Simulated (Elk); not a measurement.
**Bi2Te3 (Tellurobismuthite) in Elk: the effect of functional**

The system is Bi2Te3 (Tellurobismuthite).

```xyz
5
Lattice="2.1930 1.2661 10.1657 -2.1930 1.2661 10.1657 0.0000 -2.5323 10.1657" Properties=species:S:1:pos:R:3 pbc="T T T"
Bi    0.0000    0.0000   18.2982
Bi    0.0000    0.0000   12.1988
Te    0.0000    0.0000   24.1079
Te    0.0000    0.0000    6.3891
Te    0.0000    0.0000    0.0000
```

Alike in all runs:

```yaml
Program: Elk 11.2.3 (patched build)
Task: band structure
Potentials_or_basis: APW+lo
rgkmax: 8
k_mesh: 7 × 7 × 7
Occupations: fermi-dirac, width 0.05 eV
Spin: no spin polarisation
```

```tsv
functional	gap on the mesh (eV)
PBEsol	0.23
LDA	0.20
TB-mBJ	?
```

Problem. What does the run with functional TB-mBJ give?

Solution. gap on the mesh 0.56 eV.

Caveats: spin-orbit coupling is left out, which as a rule narrows the gap of such compounds by several tenths of an eV; some core charge leaks from the spheres; this is a model potential without an energy functional, so only levels have meaning (some runs).

Runs at the PBE level aren't shown here.

Wall time of the runs with 5 atoms in the input: LDA band structure, 72 s; PBEsol band structure, 80 s; TB-mBJ band structure, 19 min. They ran on 8 threads of Intel Xeon 6975P-C (Granite Rapids). Launch command: `OMP_NUM_THREADS=8 elk`. This isn't a like-for-like benchmark. The hosts were shared, so the times are rough.
